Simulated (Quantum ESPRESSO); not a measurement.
# BN in Quantum ESPRESSO: the effect of target pressure

The system is BN.

```xyz
4
Lattice="2.4982 0.0000 0.0000 -1.2491 2.1635 0.0000 0.0000 0.0000 6.6357" Properties=species:S:1:pos:R:3 pbc="T T T"
N     1.2491    0.7212    1.6589
N     0.0000    1.4424    4.9768
B     1.2491    0.7212    4.9768
B     0.0000    1.4424    1.6589
```

Alike in all runs:

* Program: Quantum ESPRESSO 7.5
* Task: relaxation of cell and atoms
* Functional: PBE
* Potentials or basis: SSSP 1.3 efficiency PBE
* Cutoff: 939 eV
* Density cutoff: 7510 eV
* k mesh: 12 × 12 × 4
* Occupations: fermi-dirac, width 0.05 eV
* Spin: no spin polarisation

Each run relaxes the cell or the atoms first.

```tsv
target pressure	relaxed volume (Å³/atom)	gap on the mesh (eV)
0 GPa	10.75	4.54
2 GPa	9.25	4.34
5 GPa	8.55	4.20
10 GPa	7.92	4.13
20 GPa	7.22	3.98
30 GPa	?	?
```

Problem. What does the run with target pressure 30 GPa give?

Solution. Relaxed volume 6.78 Å³/atom; gap on the mesh 3.90 eV.

Worked out: A parabola through the other rows of the relaxed volume, of slope 0.32 Å³/atom per GPa there, extrapolates to 9.28 Å³/atom, against the run's 6.78. A parabola through the other rows of the gap on the mesh, of slope 0.039 eV per GPa there, extrapolates to 4.22 eV, against the run's 3.90.

Caveats: this functional lacks dispersion, which binds the layers, so the pressure and a relaxed spacing across them are unreliable (some runs); the volume moved by over 15 % at a fixed basis, so the end points are rough (some runs); this functional lacks dispersion, which binds the layers, so the pressure and a relaxed spacing across them are unreliable, and here the layers came unbound (some runs).

A k mesh can miss the band edges.

Cost: 6 timed runs behind this (PBE cell relaxation; inputs of 4 atoms) needed 2.5 to 4.1 min of wall time each (median 3 min), on one thread of Arm Neoverse V2. Launch command: `OMP_NUM_THREADS=1 pw.x -in pw.in > pw.out`. The hosts were shared, so the times are rough.
